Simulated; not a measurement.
## BePd: enthalpy against pressure

BePd, Pm-3m, a = 2.829 Å. The structure is a COD entry; whether it is the stable form wasn't checked. The program: PBE, PAW, 420 eV, Γ-centred 14×14×14 mesh on 2 atoms, Gaussian smearing 0.10 eV; no spin polarisation. Cell and atoms are relaxed at each pressure, and no other structure is tried, so the rows at high pressure may lie past a change of phase. y is the enthalpy over the state at zero pressure; there V0 = 11.318 Å³/atom. The pressures are the targets, met within 0.05 GPa.

| P (GPa) | y (eV/atom) |
| --- | --- |
| -3.0 | -0.2138 |
| 0.0 | 0.0000 |
| 3.0 | 0.2101 |
| 8.0 | 0.5530 |
| 15.0 | ? |
| 30.0 | 1.9768 |
| 60.0 | 3.7598 |

Q: Fit y = c1 P + c2 P² + c3 P³ to the other rows, say what c1 and c2 mean, and predict the missing value.

A: Least squares on the rows shown. y = 0.070553 P − 0.00017929 P² + 7.9653×10⁻⁷ P³. Since dH/dP = V, c1 is V0: 0.070553 eV/GPa × 160.2 = 11.303 Å³ against 11.318; c2 = −V0/(2B0) gives B0 = 197 GPa, where a Birch–Murnaghan fit to the volumes of the same runs (not shown) gives 174 GPa: a cubic over this range folds the higher terms into c2. At P = 15.0 the fit asked for gives 1.0206 eV/atom. The run gave 1.0196 eV/atom, so the fit is 0.0010 eV/atom too high, 0.025 % of the span of the series, against an rms of 0.0003 eV/atom on the fitted rows. With a term in P⁴ added, a fit to the same known rows predicts 1.0195 eV/atom, so most of the miss is curvature that the known rows already hold.

The mesh isn't the same in all rows (14×14×14, 16×16×16).

Time and hardware: 7 of the runs behind this (inputs of 2 atoms) needed 5.2 to 9.3 s of wall time each (median 7.2 s), on one thread of Arm Neoverse V1 (where recorded). For example: PBE cell relaxation, 9.3 s. Launch command of the longest: `dft run input.yaml --threads 1 --pin off --max-ram 2560MiB --backend cpu --events-out ev --progress --plain --runs-dir out`. Some hosts were shared, and the program was a development build.
